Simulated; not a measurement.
# YN (Fm-3m): notebook

The runs below take YN through relaxation of cell and atoms, with revPBE+D3(BJ), revPBE+D4, BLYP+D3(BJ).

Program: an electronic-structure code. These are calculated values, not measurements. Logs are shortened: lines on timing, memory, paths and dates and some standing lists are left out, and cuts for length are marked.

## 1. The structure

Symmetry: Fm-3m, No. 225, cubic system. The conventional cell has a = 4.877 Å, b = 4.877 Å, c = 4.877 Å, α = 90.00°, β = 90.00°, γ = 90.00°. Y (site symmetry m-3m) has 6 N at 2.44 Å as nearest neighbours. N (site symmetry m-3m) is surrounded by 6 Y at 2.44 Å.

## 2. Relaxation of cell and atoms, revPBE+D3(BJ)

input.yaml

```yaml
crystal:
  lattice:
    - [0.0, 2.4385, 2.4385]
    - [2.4385, 0.0, 2.4385]
    - [2.4385, 2.4385, 0.0]
  atoms:
    - { symbol: "Y", position: [0.0, 0.0, 0.0] }
    - { symbol: "N", position: [0.5, 0.5, 0.5] }
hamiltonian:
  xc: revpbe
  pseudopotentials: { kind: paw }
  dispersion: d3bj
kpoints:
  mp_grid: { grid: [9, 9, 9] }
scf:
  occupations: { method: fermi_dirac, width: 0.05 }
output:
  forces: true
  stress: true
  eigenvalues: true
  write_density: true
  write_potential: true
  elf: true
  volumetric_format: npy
relax:
  f_tol: 0.01
  max_steps: 40
  cell: { stress_tol: 0.05 }
```

Potentials or basis: built-in PAW.

Run with:

```console
$ dft run input.yaml --threads 2 --pin off --max-ram 5632MiB --backend cpu --events-out ev --progress --plain --runs-dir out
```

Output:

```text
Warning: RAYON_NUM_THREADS=2 ignored (pool sized by the plan → 2); use --threads N
Engine: dft, x86_64-unknown-linux-gnu
Pseudopotentials: kind: paw
Pseudopotential: Y, paw, valence charge 11, recommended cutoff 420 eV (normal), Y.paw
Pseudopotential: N, paw, valence charge 5, recommended cutoff 420 eV (normal), N.paw
Functional definition: revPBE
  parameter kappa = 1.245
  parameter beta = 0.06672455060314922
  exchange = pbe_x(kappa = kappa, mu = beta*pi^2/3)
  correlation = pbe_c(beta = beta)
Crystal: 2 atoms, lattice volume = 29.000 Å³
Basis set: ecut = 420 eV, 537 PW (Γ), exchange–correlation on 48×48×48 points (8 copies of the dense FFT grid, shifted against one another)
Bands: 12, of which v1, the nominal top of the filled ones, is band 8 counted from 1 (7 counted from 0)
Symmetry: 48 space group operations
Space group: Fm-3m (ITA 225), of the structure as read, at distance tolerance 3.1e-5 Å
k-points: 35 of 729
Non-local potential: Y, projectors of the file, l = 0: 3, l = 1: 2, l = 2: 2, l = 3: 1
Non-local potential: N, projectors of the file, l = 0: 2, l = 1: 2, l = 2: 1
PAW form: soft (Blöchl's): semilocal exchange-correlation on the pseudo side does not see the compensation charge
PAW frozen core: Y, regenerated for the run's functional, and the local potential with it (the file was generated under x = pbe(κ = 0.804, μ = 0.2195149727645171), c = pbe(β = 0.06672455060314922))
PAW frozen core: N, regenerated for the run's functional, and the local potential with it (the file was generated under x = pbe(κ = 0.804, μ = 0.2195149727645171), c = pbe(β = 0.06672455060314922))
PAW one-centre angular grid: Y, 590 points (default); XC on 64 Gauss nodes
PAW one-centre angular grid: N, 110 points (default); XC on 64 Gauss nodes
Initial density: superposition of atomic densities (neutral atoms: chi_scale 0, normalization atom), corrected by the library's trained network
Initial wavefunctions: pseudopotential atomic-orbital guess
Functional: x = revpbe(κ = 1.245, μ = 0.2195149727645171), c = pbe(β = 0.06672455060314922)
SCF iter   1: F=—  HF=-4243.120885 eV  |F-HF|=—  |Δ(HF+E_count)|=         —  Δρ=2.02e-3  dr2=6.87e-4  ethr=1.77e-3  ⟨swp⟩=5.3  Hψ=2205  notcnv=0
preconditioner: auto → none  [insulator: Δε(μ)=0.285 eV  Ē_g=17.068 eV  σ=0.050 eV  W_gap=0.88  n_scr=8 (ndim 8)  ℏωp=25.8 eV  f_vac=0.000  D(μ)=0.02/eV (n_scr^D=0)  ε∞_Penn≈3.3]
SCF iter   2: F=—  HF=-4243.120759 eV  |F-HF|=—  |Δ(HF+E_count)|=   1.27e-4  Δρ=9.88e-4  dr2=1.27e-4  ethr=4.29e-6  ⟨swp⟩=2.1  Hψ=942  notcnv=0
SCF iter   3: F=—  HF=-4243.120775 eV  |F-HF|=—  |Δ(HF+E_count)|=   1.65e-5  Δρ=1.41e-4  dr2=6.22e-6  ethr=7.97e-7  ⟨swp⟩=1.3  Hψ=459  notcnv=0
SCF iter   4: F=—  HF=-4243.120773 eV  |F-HF|=—  |Δ(HF+E_count)|=   1.79e-6  Δρ=3.21e-5  dr2=3.09e-7  ethr=3.89e-8  ⟨swp⟩=2.9  Hψ=719  notcnv=0
iter 5 did not close the SCF: its close was put off for the readings that it lacked (scf_convergence_deferred on its scf_iter line)
SCF iter   5: F=-4243.120773 eV  HF=-4243.120773 eV  |F-HF|=1.09e-8  |Δ(HF+E_count)|=   7.24e-8  Δρ=7.98e-6  dr2=1.66e-8  ethr=1.93e-9  ⟨swp⟩=2.0  Hψ=678  notcnv=0
SCF iter   6: F=-4243.120773 eV  HF=-4243.120773 eV  |F-HF|=1.81e-9  |Δ(HF+E_count)|=   2.39e-9  Δρ=3.31e-6  dr2=2.63e-9  ethr=1.04e-10  ⟨swp⟩=4.2  Hψ=2044  notcnv=0
SCF 1 converged in 6 iterations: F = -4243.120773 eV  dr2 = 2.63e-9
relax step   1: F+E_penalty+E_count = -4243.12077335 eV  Δ(F+E_penalty+E_count) = +0.000e0 eV  max|allowed force component| = 3.445e-29 eV/Å  Δτ_max = 0.0000 Å  P = -1.676 GPa  Ω = 29.000 Å³  (6 SCF iters, dr2 threshold 1.00e-7 eV, accepted)
Crystal: 2 atoms, lattice volume = 28.404 Å³
Initial density: handed on by an earlier stage of this run
Initial wavefunctions: those handed on with the density
iter 1 solved again at ethr=1.24e-5 eV; its pass at ethr=3.10e-3 eV (dr2=1.99e-3 eV) is discarded
SCF iter   1: F=—  HF=-4243.121875 eV  |F-HF|=—  |Δ(HF+E_count)|=         —  Δρ=2.39e-3  dr2=1.87e-3  ethr=1.24e-5  ⟨swp⟩=1.8  Hψ=2831  notcnv=0
preconditioner: auto → none  [insulator: Δε(μ)=0.266 eV  Ē_g=17.162 eV  σ=0.050 eV  W_gap=0.86  n_scr=8 (ndim 8)  ℏωp=26.1 eV  f_vac=0.000  D(μ)=0.03/eV (n_scr^D=0)  ε∞_Penn≈3.3]
SCF iter   2: F=—  HF=-4243.121551 eV  |F-HF|=—  |Δ(HF+E_count)|=   3.24e-4  Δρ=5.46e-4  dr2=1.13e-4  ethr=1.17e-5  ⟨swp⟩=2.1  Hψ=509  notcnv=0
SCF iter   3: F=—  HF=-4243.121544 eV  |F-HF|=—  |Δ(HF+E_count)|=   7.25e-6  Δρ=1.06e-4  dr2=2.46e-6  ethr=7.07e-7  ⟨swp⟩=2.1  Hψ=516  notcnv=0
iter 4 did not close the SCF: its close was put off for the readings that it lacked (scf_convergence_deferred on its scf_iter line)
SCF iter   4: F=-4243.121546 eV  HF=-4243.121546 eV  |F-HF|=7.28e-9  |Δ(HF+E_count)|=   1.39e-6  Δρ=8.30e-6  dr2=9.25e-9  ethr=1.54e-8  ⟨swp⟩=2.6  Hψ=651  notcnv=0
iter 5 did not close the SCF: its close was put off for the readings that it lacked (scf_convergence_deferred on its scf_iter line)
SCF iter   5: F=-4243.121546 eV  HF=-4243.121546 eV  |F-HF|=7.09e-11  |Δ(HF+E_count)|=   8.85e-9  Δρ=1.15e-6  dr2=1.72e-10  ethr=5.78e-11  ⟨swp⟩=2.6  Hψ=666  notcnv=0
SCF iter   6: F=-4243.121546 eV  HF=-4243.121546 eV  |F-HF|=9.09e-13  |Δ(HF+E_count)|=  9.46e-11  Δρ=7.50e-8  dr2=5.72e-13  ethr=1.07e-12  ⟨swp⟩=3.6  Hψ=1837  notcnv=0
[... 44 lines left out ...]
SCF iter   7: F=-4243.122416 eV  HF=-4243.122416 eV  |F-HF|=0.00e0  |Δ(HF+E_count)|=    0.00e0  Δρ=2.52e-10  dr2=9.85e-18  ethr=1.00e-12  ⟨swp⟩=1.9  Hψ=1171  notcnv=0
SCF 5 converged in 7 iterations: F = -4243.122416 eV  dr2 = 9.85e-18
relax step   5: F+E_penalty+E_count = -4243.12241625 eV  Δ(F+E_penalty+E_count) = -1.591e-5 eV  max|allowed force component| = 5.555e-30 eV/Å  Δτ_max = 0.0000 Å  P = -0.001 GPa  Ω = 28.704 Å³  energy of the carried Pulay correction = +1.436e-5 eV  (7 SCF iters, accepted)
iter 1 solved again at ethr=4.81e-8 eV; its pass at ethr=3.10e-3 eV (dr2=7.69e-6 eV) is discarded
SCF iter   1: F=—  HF=-4243.122406 eV  |F-HF|=—  |Δ(HF+E_count)|=         —  Δρ=1.42e-6  dr2=2.18e-10  ethr=4.81e-8  ⟨swp⟩=3.1  Hψ=3467  notcnv=0
eigensolver tolerance schedule: the retry pair's looser diagonalisation over-reported the residual by 35361.21 of it (diagonalisation noise at 1.21 of the residual, at the tolerance the schedule requests for it); recorded, not acted on — ethr = c·dr2/N_el stays at c = 1.0e-1
preconditioner: auto → none  [insulator: Δε(μ)=0.256 eV  Ē_g=17.110 eV  σ=0.050 eV  W_gap=0.85  n_scr=8 (ndim 8)  ℏωp=25.9 eV  f_vac=0.000  D(μ)=0.03/eV (n_scr^D=0)  ε∞_Penn≈3.3]
SCF iter   2: F=—  HF=-4243.122403 eV  |F-HF|=—  |Δ(HF+E_count)|=   2.53e-6  Δρ=8.13e-7  dr2=5.20e-11  ethr=1.36e-12  ⟨swp⟩=2.9  Hψ=849  notcnv=0
iter 3 did not close the SCF: its close was put off for the readings that it lacked (scf_convergence_deferred on its scf_iter line)
SCF iter   3: F=-4243.122403 eV  HF=-4243.122403 eV  |F-HF|=4.55e-11  |Δ(HF+E_count)|=  8.28e-11  Δρ=4.69e-7  dr2=1.21e-11  ethr=1.00e-12  ⟨swp⟩=1.0  Hψ=420  notcnv=0
iter 4 did not close the SCF: its close was put off for the readings that it lacked (scf_convergence_deferred on its scf_iter line)
SCF iter   4: F=-4243.122403 eV  HF=-4243.122403 eV  |F-HF|=9.09e-13  |Δ(HF+E_count)|=  4.82e-11  Δρ=4.99e-8  dr2=7.17e-13  ethr=1.00e-12  ⟨swp⟩=1.0  Hψ=420  notcnv=0
iter 5 did not close the SCF: its close was put off for the readings that it lacked (scf_convergence_deferred on its scf_iter line)
SCF iter   5: F=-4243.122403 eV  HF=-4243.122403 eV  |F-HF|=1.82e-12  |Δ(HF+E_count)|=  1.82e-12  Δρ=1.55e-8  dr2=5.81e-14  ethr=1.00e-12  ⟨swp⟩=1.0  Hψ=420  notcnv=0
iter 6 did not close the SCF: its close was put off for the readings that it lacked (scf_convergence_deferred on its scf_iter line)
SCF iter   6: F=-4243.122403 eV  HF=-4243.122403 eV  |F-HF|=0.00e0  |Δ(HF+E_count)|=  1.82e-12  Δρ=5.71e-9  dr2=9.38e-15  ethr=1.00e-12  ⟨swp⟩=1.0  Hψ=420  notcnv=0
SCF iter   7: F=-4243.122403 eV  HF=-4243.122403 eV  |F-HF|=9.09e-13  |Δ(HF+E_count)|=    0.00e0  Δρ=1.58e-9  dr2=5.38e-16  ethr=1.00e-12  ⟨swp⟩=2.0  Hψ=1134  notcnv=0
SCF 6 converged in 7 iterations: F = -4243.122403 eV  dr2 = 5.38e-16
relax step   6: F+E_penalty+E_count = -4243.12240349 eV  Δ(F+E_penalty+E_count) = +1.276e-5 eV  max|allowed force component| = 3.911e-30 eV/Å  Δτ_max = 0.0000 Å  P = -0.001 GPa  Ω = 28.704 Å³  stress off target by 1.30e-3 GPa  SCF on the basis re-selected at this cell (its energy is not comparable with the rows above)  (7 SCF iters)
basis re-selected at this cell: Δ(F+E_penalty+E_count) = +1.276e-5 eV, ΔP = -0.000 GPa vs the last step (what re-selecting the basis moved, of the pressure what is left beyond the Pulay correction that the steps carried, after the strain that the cell walked since its last selection, with what the two solves' SCF thresholds leave and, on support functions, any second-order correction that the steps lacked; it is no measure of the basis error at this ecutwfc). This SCF's stress stands 1.30e-3 GPa from its target on what of the cell is left free (relax.cell.stress_tol is 5.00e-2 GPa) and its largest allowed force component is 3.91e-30 eV/Å (relax.f_tol is 1.00e-2 eV/Å): within both
SCF converged after 7 iterations
Free energy (F): -4243.122403 eV
Harris-Foulkes:  -4243.122403 eV  (|F-HF|=9.09e-13)
Internal energy: -4243.122087 eV  (E = F + TS)
E sigma→0 (E₀):  -4243.122245 eV
Entropy (-TS):   -0.000317 eV (-0.158 meV/atom)
Fermi energy:    12.416306 eV
--- Per-component energies (eV) ---
  E_band       = -44.564558
  E_kinetic    = 438.689938
  E_local      = -594.934571  (includes V_loc(G=0)·N_el)
  E_nonlocal   = 93.676404
  E_hartree    = 184.001032
  E_xc         = -236.523334
  E_vxc        = -279.105577  (∫ρ·V_xc dr)
  E_paw        = -2957.587717  (= ΣΔE_a)
  E_vpaw       = -70.892916  (= ΣTr[D̂ρ^β])
  E_aug_tail   = 0.000099  (compensation charges beyond the density's cutoff)
  E_ewald      = -1169.167716
  E_disp       = -1.210655  (pairwise vdW)
  E_core_change = -0.065569  (= ΣΔE_core)
  E_smearing   = -0.000317  (= −TS)
  E_closure    = -0.000000  (closes the sum)
  Σ components = -4243.122403   (vs F -4243.122403, Δ=0.00e0)
--- Forces (eV/Å), atoms counted from 1 ---
  atom   1  Y     -0.00000000     0.00000000    -0.00000000
  atom   2  N      0.00000000    -0.00000000     0.00000000
  max |Σ_I F_I| component: 6.90e-30 eV/Å
--- Stress (GPa, compression-positive) ---
       -0.001301      -0.000000      -0.000000
       -0.000000      -0.001301      -0.000000
       -0.000000       0.000000      -0.001301
  P = ⅓ Tr σ = -0.0013 GPa (-0.013 kbar)
--- Band table (eV; the first three rows and the last of 35) ---
  k-point 0: bands = ["-28.4562", "-8.0947", "-8.0947", "-8.0947", "-0.6774", "12.3056", "12.3056", "12.3056", "15.5041", "15.5041", "15.5041", "16.6742"]
  k-point 1: bands = ["-28.4414", "-8.2560", "-8.1050", "-8.1050", "-0.4583", "11.5617", "11.8879", "11.8879", "15.5995", "15.8090", "15.8090", "17.3660"]
  k-point 2: bands = ["-28.4034", "-8.6338", "-8.1309", "-8.1309", "0.0777", "10.2024", "11.0969", "11.0969", "15.9075", "16.6084", "16.6084", "18.7353"]
  k-point 34: bands = ["-28.2886", "-8.8168", "-8.6588", "-8.4706", "0.2654", "10.0327", "10.7074", "10.8158", "15.8581", "17.0333", "19.8059", "20.2169"]
--- Relaxed structure (4 steps of the walk, 3 accepted, 2 SCFs on fresh bases) ---
  F+E_penalty+E_count = -4243.12240349 eV   max|allowed force component| = 3.911e-30 eV/Å   (the final SCF, on the basis selected at the relaxed cell)
  cell:  # Å, volume = 28.7036 Å³
    - [3.0651847391639606e-34, 2.4301627029006414, 2.4301627029006414]
    - [2.4301627029006414, 2.141250481573837e-33, 2.4301627029006414]
    - [2.4301627029006414, 2.4301627029006414, -1.019472482519188e-33]
  atoms:
    - { symbol: Y, position: [1.8238591255252876e-47, -1.8425653729665728e-47, -2.197984074350988e-47] }
    - { symbol: N, position: [0.5, 0.5, 0.5] }
```

Run time: 4.2 s. Hardware: 2 threads of Intel Xeon Platinum 8259CL at 2.50GHz (Skylake/Cascade Lake), shared host; peak memory 0.34 GiB.

What came out:

```
Free energy                            : -4243.1224 eV
Relaxed volume                         : 14.35 Å³/atom
Relaxed cell                           : a = 3.437 Å, b = 3.437 Å, c = 3.437 Å, α = 60.00°, β = 60.00°, γ = 60.00°
Space group after relaxing (to 0.05 Å) : Fm-3m (No. 225)
Energy gained by relaxing              : 0.8 meV/atom
Ionic steps                            : 5
Pressure after relaxing                : 0.0 GPa
Band gap on the k mesh                 : 0.26 eV, indirect (least direct gap 0.65 eV)
```

The path:
```
step  energy change (eV)  largest force (eV/Å)  volume (Å³)
   1              0.0000                0.0000        29.00
   2             -0.0020                0.0000        28.71
   3             -0.0016                0.0000        28.71
   4             -0.0016                0.0000        28.70
   5             -0.0016                0.0000        28.70
```

Final structure:
```
Y N
1.0
     0.00000    2.43016    2.43016
     2.43016    0.00000    2.43016
     2.43016    2.43016    0.00000
Y N
1 1
Direct
  0.00000 0.00000 0.00000
  0.50000 0.50000 0.50000
```

Caveat: odd divisions of the mesh miss points on the zone boundary, where band edges often lie, so the gap on the mesh can be too wide; the plane-wave basis is chosen anew once the cell has moved, so the energies of steps on either side of that aren't comparable; the PAW data sets come from PBE, with cores solved anew for the run's functional, which leaves a small shift of forces and pressure.

## 3. Relaxation of cell and atoms, revPBE+D4

Edit input.yaml of step 2 so:

```diff
@@ -11,3 +11,3 @@
   pseudopotentials: { kind: paw }
-  dispersion: d3bj
+  dispersion: d4
 kpoints:
@@ -20,6 +20,2 @@
   eigenvalues: true
-  write_density: true
-  write_potential: true
-  elf: true
-  volumetric_format: npy
 relax:
```

Potentials or basis: built-in PAW.

Run with:

```console
$ dft run input.yaml --threads 2 --pin off --max-ram 5632MiB --backend cpu --events-out ev --progress --plain --runs-dir out
```

Run time: 3.3 s. Hardware: 2 threads of Intel Xeon Platinum 8259CL at 2.50GHz (Skylake/Cascade Lake), shared host; peak memory 0.36 GiB.

The run converged. Its results:

- Free energy: -4242.9235 eV
- Relaxed volume: 14.37 Å³/atom
- Relaxed cell: a = 3.439 Å, b = 3.439 Å, c = 3.439 Å, α = 60.00°, β = 60.00°, γ = 60.00°
- Space group after relaxing (to 0.05 Å): Fm-3m (No. 225)
- Energy gained by relaxing: 0.6 meV/atom
- Ionic steps: 3
- Pressure after relaxing: 0.0 GPa
- Band gap on the k mesh: 0.26 eV, indirect (least direct gap 0.65 eV)

Step by step:
```tsv
step	energy change (eV)	largest force (eV/Å)	volume (Å³)
1	0.0000	0.0000	29.00
2	-0.0015	0.0000	28.75
3	-0.0012	0.0000	28.75
```

Final structure:
```
Y N
1.0
     0.00000    2.43146    2.43146
     2.43146    0.00000    2.43146
     2.43146    2.43146    0.00000
Y N
1 1
Direct
  0.00000 0.00000 0.00000
  0.50000 0.50000 0.50000
```

Levels at points of the mesh, in eV from the valence-band top:
```tsv
k point	band 6	band 7	band 8	band 9	band 10	band 11
(0.00, 0.00, 0.00)	0.00	0.00	0.00	3.20	3.20	3.20
```

Caveat: odd divisions of the mesh miss points on the zone boundary, where band edges often lie, so the gap on the mesh can be too wide; the plane-wave basis is chosen anew once the cell has moved, so the energies of steps on either side of that aren't comparable; the PAW data sets come from PBE, with cores solved anew for the run's functional, which leaves a small shift of forces and pressure. A k mesh can miss the band edges.

## 4. Relaxation of cell and atoms, BLYP+D3(BJ)

Edit input.yaml of step 3 so:

```diff
@@ -9,5 +9,5 @@
 hamiltonian:
-  xc: revpbe
+  xc: blyp
   pseudopotentials: { kind: paw }
-  dispersion: d4
+  dispersion: d3bj
 kpoints:
```

Run with:

```console
$ dft run input.yaml --threads 2 --pin off --max-ram 5632MiB --backend cpu --events-out ev --progress --plain --runs-dir out
```

Run time: 2.9 s. Hardware: 2 threads of Intel Xeon Platinum 8259CL at 2.50GHz (Skylake/Cascade Lake), shared host; peak memory 0.37 GiB.

Results (log left out):

- Free energy: -4251.6907 eV
- Relaxed volume: 14.43 Å³/atom
- Relaxed cell: a = 3.443 Å, b = 3.443 Å, c = 3.443 Å, α = 60.00°, β = 60.00°, γ = 60.00°
- Space group after relaxing (to 0.05 Å): Fm-3m (No. 225)
- Energy gained by relaxing: 0.2 meV/atom
- Ionic steps: 3
- Pressure after relaxing: 0.0 GPa
- Band gap on the k mesh: 0.37 eV, indirect (least direct gap 0.76 eV)

The path:
```csv
step,energy change (eV),largest force (eV/Å),volume (Å³)
1,0.0000,0.0000,29.00
2,-0.0007,0.0000,28.86
3,-0.0004,0.0000,28.86
```

Final structure:
```xyz
2
Lattice="0.0000 2.4344 2.4344 2.4344 0.0000 2.4344 2.4344 2.4344 0.0000" Properties=species:S:1:pos:R:3 pbc="T T T"
Y     0.0000    0.0000    0.0000
N     2.4344    2.4344    2.4344
```

Levels at points of the mesh, in eV from the valence-band top:
| k point | band 5 | band 6 | band 7 | band 8 | band 9 | band 10 | band 11 | band 12 |
| --- | --- | --- | --- | --- | --- | --- | --- | --- |
| (0.00, 0.00, 0.00) | -12.84 | 0.00 | 0.00 | 0.00 | 3.17 | 3.17 | 3.17 | 4.57 |

Caveat: odd divisions of the mesh miss points on the zone boundary, where band edges often lie, so the gap on the mesh can be too wide; the plane-wave basis is chosen anew once the cell has moved, so the energies of steps on either side of that aren't comparable; the pressure holds a Pulay correction of +0.4 GPa for the finite cutoff; the PAW data sets come from PBE, with cores solved anew for the run's functional, which leaves a small shift of forces and pressure. A k mesh can miss the band edges.

## 5. Overview

```tsv
level	gap on the mesh (eV)	pressure (GPa)	relaxed volume (Å³/atom)
revPBE+D3(BJ)	0.26	0.0	14.35
revPBE+D4	0.26	0.0	14.37
BLYP+D3(BJ)	0.37	0.0	14.43
```

Alike in all rows: task relaxation of cell and atoms; potentials or basis built-in PAW; no spin polarisation; cell relaxed; k mesh 9 × 9 × 9; cutoff (eV) 420; smearing fermi-dirac 0.05 eV.

Caveats: odd divisions of the mesh miss points on the zone boundary, where band edges often lie, so the gap on the mesh can be too wide; the plane-wave basis is chosen anew once the cell has moved, so the energies of steps on either side of that aren't comparable; the PAW data sets come from PBE, with cores solved anew for the run's functional, which leaves a small shift of forces and pressure.

Absolute energies hang on the potentials; compare differences alone.
